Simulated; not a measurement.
# YSb: strain energy, fitted

YSb, Fm-3m, a = 6.204 Å. The structure is a COD entry; whether it is the stable form wasn't checked. The program: PBE, PAW, 420 eV, Γ-centred 10×10×8 mesh on 4 atoms, Gaussian smearing 0.10 eV; no spin polarisation. Series: equal strain along all axes, cell held, atoms fixed by symmetry; x is the strain in per cent. y is the free energy over the unstrained cell, V0 = 29.853 Å³/atom.

```tsv
x (%)	y (meV/atom)
-6.0	?
-4.0	91.38
-2.0	21.57
0.0	0.00
2.0	18.78
4.0	71.17
6.0	151.37
```

Task: Fit y = c2 x² + c3 x³ to the other rows, turn c2 into a modulus, and predict the missing energy.

Result: Least squares on the rows shown. y = 5.0977 x² − 0.15024 x³. In eV per unit strain² c2 is 50.98; the stiffness is B for this strain (E = 9/2 B V0 ε², shape held): 2 × 50.98 × 160.2 / (9 × 29.853) = 61 GPa. At x = -6.0 the fit asked for gives 215.97 meV/atom. The run gave 218.61 meV/atom, so the fit is 2.64 meV/atom too low, 1.2 % of the span of the series, against an rms of 0.43 meV/atom on the fitted rows. The row lies outside the fitted range. With a term in x⁴ added, a fit to the same known rows predicts 219.64 meV/atom, so most of the miss is curvature that the known rows already hold.

Run times: 7 of the runs behind this (PBE single point; inputs of 4 atoms) took 8.8 to 20 s of wall time each (median 17 s), on one thread (processor not recorded). The program was a development build.
